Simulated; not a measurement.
**Trial inputs on GaFe$_{3}$N**

The reference input for the program (plane-wave DFT with PAW):

```yaml
crystal:
  lattice:
    - [3.728742, 0.0, 0.0]
    - [0.0, 3.728742, 0.0]
    - [0.0, 0.0, 3.728742]
  atoms:
    - { symbol: Ga, position: [0.5, 0.5, 0.5] }
    - { symbol: Fe, position: [0.5, 0.0, 0.0], spin: 4.0 }
    - { symbol: Fe, position: [0.0, 0.5, 0.0], spin: 4.0 }
    - { symbol: Fe, position: [0.0, 0.0, 0.5], spin: 4.0 }
    - { symbol: "N", position: [0.0, 0.0, 0.0] }
basis:
  ecutwfc: 420
kpoints:
  mp_grid: { grid: [4, 4, 4] }
hamiltonian:
  xc: pbe
scf:
  occupations: { method: gaussian, width: 0.1 }
  lower_state_search: "off"
output:
  forces: true
  stress: true
  eigenvalues: true
  populations: true
magnetization:
  spin_polarized: true
```

Command:

```bash
dft run input.yaml --threads 1 --pin off --max-ram 1331MiB --backend cpu --events-out ev --progress --plain --runs-dir out
```

The run converges in 11 SCF iterations on 10 irreducible k-points: pressure 8.88 GPa, no gap, cell moment 4.70 μB.

Settings here are deliberately varied, not converged. Each trial's input is given as a difference from the reference's; energies are extrapolated to zero smearing where there is one, and pressure is positive in compression. Charged cells sit in a uniform background, and their pressures hang on that convention.

Trial 1:

```diff
 crystal:
   atoms:
-    - { symbol: Ga, position: [0.5, 0.5, 0.5] }
-    - { symbol: Fe, position: [0.5, 0.0, 0.0], spin: 4.0 }
-    - { symbol: Fe, position: [0.0, 0.5, 0.0], spin: 4.0 }
-    - { symbol: Fe, position: [0.0, 0.0, 0.5], spin: 4.0 }
+    - { symbol: Ga, position: [0.5, 0.5, 0.5], spin: -0.11 }
+    - { symbol: Fe, position: [0.5, 0.0, 0.0], spin: 1.64 }
+    - { symbol: Fe, position: [0.0, 0.5, 0.0], spin: 1.64 }
+    - { symbol: Fe, position: [0.0, 0.0, 0.5], spin: 1.64 }
+total_charge: 0.25
 basis:
-  ecutwfc: 420
+  ecutwfc: "23 Ha"
 kpoints:
-  mp_grid: { grid: [4, 4, 4] }
+  mp_grid: { grid: [1, 1, 1] }
 hamiltonian:
-  xc: pbe
+  xc: lda
 scf:
-  lower_state_search: "off"
+  lower_state_search: standard
```

The run converges in 25 SCF iterations on 1 irreducible k-point: pressure 26.93 GPa (with the neutralising background of the charged cell), no gap, cell moment 6.29 μB.

Trial 2 (volume scaled):

```diff
 crystal:
   lattice:
-    - [3.728742, 0.0, 0.0]
-    - [0.0, 3.728742, 0.0]
-    - [0.0, 0.0, 3.728742]
+    - [3.9065640399, 0.0, 0.0]
+    - [0.0, 3.9065640399, 0.0]
+    - [0.0, 0.0, 3.9065640399]
   atoms:
-    - { symbol: Fe, position: [0.5, 0.0, 0.0], spin: 4.0 }
-    - { symbol: Fe, position: [0.0, 0.5, 0.0], spin: 4.0 }
-    - { symbol: Fe, position: [0.0, 0.0, 0.5], spin: 4.0 }
+    - { symbol: Fe, position: [0.5, 0.0, 0.0] }
+    - { symbol: Fe, position: [0.0, 0.5, 0.0] }
+    - { symbol: Fe, position: [0.0, 0.0, 0.5] }
 kpoints:
-  mp_grid: { grid: [4, 4, 4] }
+  mp_grid: { kspacing: 0.65 }
 scf:
-  lower_state_search: "off"
 output:
-  populations: true
```

The run converges in 12 SCF iterations on 4 irreducible k-points: energy 53.5 meV per atom above the reference, pressure -10.18 GPa, no gap, cell moment 6.86 μB. It warns that no starting moments were given.

Trial 3:

```diff
 crystal:
   atoms:
-    - { symbol: Ga, position: [0.5, 0.5, 0.5] }
-    - { symbol: Fe, position: [0.5, 0.0, 0.0], spin: 4.0 }
-    - { symbol: Fe, position: [0.0, 0.5, 0.0], spin: 4.0 }
-    - { symbol: Fe, position: [0.0, 0.0, 0.5], spin: 4.0 }
+    - { symbol: Ga, position: [0.5, 0.5, 0.5], spin: -0.11 }
+    - { symbol: Fe, position: [0.5, 0.0, 0.0], spin: 1.64 }
+    - { symbol: Fe, position: [0.0, 0.5, 0.0], spin: 1.64 }
+    - { symbol: Fe, position: [0.0, 0.0, 0.5], spin: 1.64 }
 kpoints:
-  mp_grid: { grid: [4, 4, 4] }
+  mp_grid: { grid: [1, 1, 1], shift: [0.25, 0.25, 0.25] }
+  band_path: { path: [[0, 0, 0], [0.5, 0, 0], [0.5, 0.5, 0.5]], npoints: 8 }
 scf:
-  occupations: { method: gaussian, width: 0.1 }
+  occupations: { method: methfessel_paxton, width: 0.021 }
```

The run converges in 14 SCF iterations on 1 irreducible k-point: energy 49.7 meV per atom below the reference, pressure -0.27 GPa, no gap, cell moment 2.00 μB. It warns that the state wasn't tested for a lower one.

Trial 4:

```diff
 crystal:
   atoms:
-    - { symbol: Ga, position: [0.5, 0.5, 0.5] }
-    - { symbol: Fe, position: [0.5, 0.0, 0.0], spin: 4.0 }
-    - { symbol: Fe, position: [0.0, 0.5, 0.0], spin: 4.0 }
-    - { symbol: Fe, position: [0.0, 0.0, 0.5], spin: 4.0 }
+    - { symbol: Ga, position: [0.5, 0.5, 0.5], spin: -0.11 }
+    - { symbol: Fe, position: [0.5, 0.0, 0.0], spin: 1.64 }
+    - { symbol: Fe, position: [0.0, 0.5, 0.0], spin: 1.64 }
+    - { symbol: Fe, position: [0.0, 0.0, 0.5], spin: 1.64 }
 basis:
-  ecutwfc: 420
+  ecutwfc: 160
```

The run converges in 22 SCF iterations on 10 irreducible k-points: energy 42.94 eV per atom above the reference, pressure -108 GPa (unreliable at so low a cutoff), no gap, cell moment 0.25 μB. It warns that the cutoff lies under the recommended one, 420 eV for these potentials; that the starting moments were lost.

Trial 5:

```diff
 crystal:
   atoms:
-    - { symbol: Ga, position: [0.5, 0.5, 0.5] }
-    - { symbol: Fe, position: [0.5, 0.0, 0.0], spin: 4.0 }
-    - { symbol: Fe, position: [0.0, 0.5, 0.0], spin: 4.0 }
-    - { symbol: Fe, position: [0.0, 0.0, 0.5], spin: 4.0 }
+    - { symbol: Ga, position: [0.5, 0.5, 0.5], spin: -0.11 }
+    - { symbol: Fe, position: [0.5, 0.0, 0.0], spin: 1.64 }
+    - { symbol: Fe, position: [0.0, 0.5, 0.0], spin: 1.64 }
+    - { symbol: Fe, position: [0.0, 0.0, 0.5], spin: 1.64 }
```

The run converges in 16 SCF iterations on 10 irreducible k-points: the reference's energy to 0.01 meV per atom, pressure 8.88 GPa, no gap, cell moment 4.70 μB.

Trial 6:

```diff
 crystal:
   atoms:
-    - { symbol: Ga, position: [0.5, 0.5, 0.5] }
-    - { symbol: Fe, position: [0.5, 0.0, 0.0], spin: 4.0 }
-    - { symbol: Fe, position: [0.0, 0.5, 0.0], spin: 4.0 }
-    - { symbol: Fe, position: [0.0, 0.0, 0.5], spin: 4.0 }
+    - { symbol: Ga, position: [0.5, 0.5, 0.5], spin: -0.11 }
+    - { symbol: Fe, position: [0.5, 0.0, 0.0], spin: 1.64 }
+    - { symbol: Fe, position: [0.0, 0.5, 0.0], spin: 1.64 }
+    - { symbol: Fe, position: [0.0, 0.0, 0.5], spin: 1.64 }
 kpoints:
-  mp_grid: { grid: [4, 4, 4] }
+  mp_grid: { grid: [1, 1, 3] }
 hamiltonian:
-  xc: pbe
+  xc: pw92
+  hubbard: { sites: [{ species: Ga, l: d, u: 7.0, j: 0.78 }] }
```

The run converges in 22 SCF iterations on 2 irreducible k-points: pressure 7.61 GPa, no gap, cell moment 6.00 μB. It warns that the count of filled bands differs between k-points; that the mesh lowers the symmetry. Under a U the state reached may not be the lowest.

Wall times with 5 atoms in the input: PBE single point (5 runs), 4.9 to 12 s each; LDA+U single point, 6.7 s; LDA single point, 23 s. They ran on one thread (processor not recorded). This isn't a like-for-like benchmark. The program was a development build.
